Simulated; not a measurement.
# Two inputs for K3NbHOF7

Cell: a structure deposited in the COD whose atoms were relaxed with PBE, the cell held.

Space group C2/c (No. 15); a = 8.8400, b = 14.0500, c = 6.8300 Å, β = 93.43°.

```
site  Wyckoff  site symmetry       x       y       z
  K1       8f              1  0.7733  0.8997  0.7794
  K5       4e              2  0.5000  0.8445  0.2500
  Nb       4e              2  0.5000  0.3330  0.2500
   H       4b             -1  0.5000  0.0000  0.0000
   O       4e              2  0.5000  0.4579  0.2500
 F13       8f              1  0.6233  0.9797  0.4794
 F17       4e              2  0.5000  0.1837  0.2500
 F19       8f              1  0.4591  0.3173  0.5302
 F23       8f              1  0.7830  0.8163  0.1755
```

One atom of each set is listed; the run and its k-mesh use a cell of 26 atoms with edges of 8.30, 8.30, 6.83 Å.

Reference run. The numbers come from a DFT calculation (PBE, plane waves and PAW, scalar-relativistic, 420 eV cutoff, Γ-centred 3×3×3 k-points, Fermi–Dirac smearing 0.02 eV).

Problem. The input is changed as follows: `basis.ecutwfc`: not typed → 400 eV; `basis.xc_grid`: not typed → 4. What happens to V_zz (10²¹ V/m²) and η?

Solution. 

```csv
site,V_zz reference,η reference,V_zz changed,η changed
K1,-1.34,0.08,-1.34,0.08
K5,1.20,0.52,1.20,0.51
Nb,-15.65,0.14,-15.66,0.14
H,0.85,0.19,0.87,0.18
O,-5.31,0.05,-5.30,0.05
F13,10.43,0.10,10.40,0.10
F17,2.37,0.05,2.36,0.05
F19,5.06,0.74,5.04,0.74
F23,4.89,0.81,4.88,0.81
```

The largest change of V_zz is on F13, from 10.43 to 10.40. In per cent, |V_zz| changes by 0 on K, 0 on Nb, +3 on H, 0 on O, 0 on F (all sites that start above 0.5). New warnings: cutoff below recommended. In the changed run the cutoff of 400 eV lies below the one recommended for these PAW files, yet the gradients stay close to the reference.

On the reference run: Without spin–orbit coupling (the program notes it for Nb) the gradients can shift by some per cent, and by up to a factor of two, as the program warns.

Timing: of two timed runs behind this (inputs of 26 atoms), the shorter needed 20 s of wall time and the longer 1.7 min, on 4 threads of Intel Xeon at 2.7 GHz. Launch command: `dft run input.yaml --threads 4 --pin off --max-ram 8192MiB --backend cpu --events-out ev --progress --plain --runs-dir out`. The hosts were shared, so the times are rough. The program was a development build.
